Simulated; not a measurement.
In2Pt: distorted cells

Computed with DFT PBEsol, scalar-relativistic, plane waves, PAW.

Settings: cutoff 420 eV, Γ-centred mesh 10×10×10 on the computed 3-atom cell, Gaussian smearing of 0.10 eV; no spin polarisation.

Reference cell:

```yaml
crystal:
  lattice:
    - [0.00000, 3.18200, 3.18200]
    - [3.18200, 0.00000, 3.18200]
    - [3.18200, 3.18200, 0.00000]
  atoms:
    - { symbol: In, position: [0.25000, 0.25000, 0.25000] }
    - { symbol: In, position: [0.75000, 0.75000, 0.75000] }
    - { symbol: Pt, position: [0.00000, 0.00000, 0.00000] }
```

Each variant moves atoms of this cell by the vectors given, if any (Å), and then applies a symmetric strain (tensor components, Cartesian axes). The reference cell isn't relaxed at this level. Energies are per atom at zero smearing, counted from the lowest variant. Pressure is positive in compression.

1. strain (xx yy zz yz xz xy, %) -0.15 -1.58 1.85 3.00 -1.63 -1.85; moves: In1 (0.020, -0.092, 0.144); In2 (-0.063, 0.001, -0.154); Pt3 (0.043, 0.091, 0.009)
2. strain (xx yy zz yz xz xy, %) 2.25 5.26 4.65 -3.00 -0.21 1.55; moves: In1 (-0.158, -0.052, -0.016); In2 (0.003, 0.108, 0.025); Pt3 (0.155, -0.056, -0.009)
3. strain (xx yy zz yz xz xy, %) -4.00 0.90 0.10 -0.77 -1.24 0.65; moves: In1 (0.034, -0.038, -0.057); In2 (-0.024, 0.050, 0.026); Pt3 (-0.010, -0.011, 0.031)

```
result  ΔE (meV/atom) P (GPa) largest force (eV/Å)
     A           77.2     3.44                  1.86
     B            0.0     4.80                  0.68
     C          135.7    -5.72                  1.20
```

Question: Which variant gave which result?

Answer: A is 1, B is 3, C is 2. The pressure falls as the cell grows: from the smallest volume to the largest the variants are 3, 1, 2.

Spin–orbit coupling is left out, which can shift energies with elements as heavy as these.

Cost: 3 runs of about 2.2 core-minutes in all, on Intel Xeon 6975P-C (Granite Rapids) (shared hosts).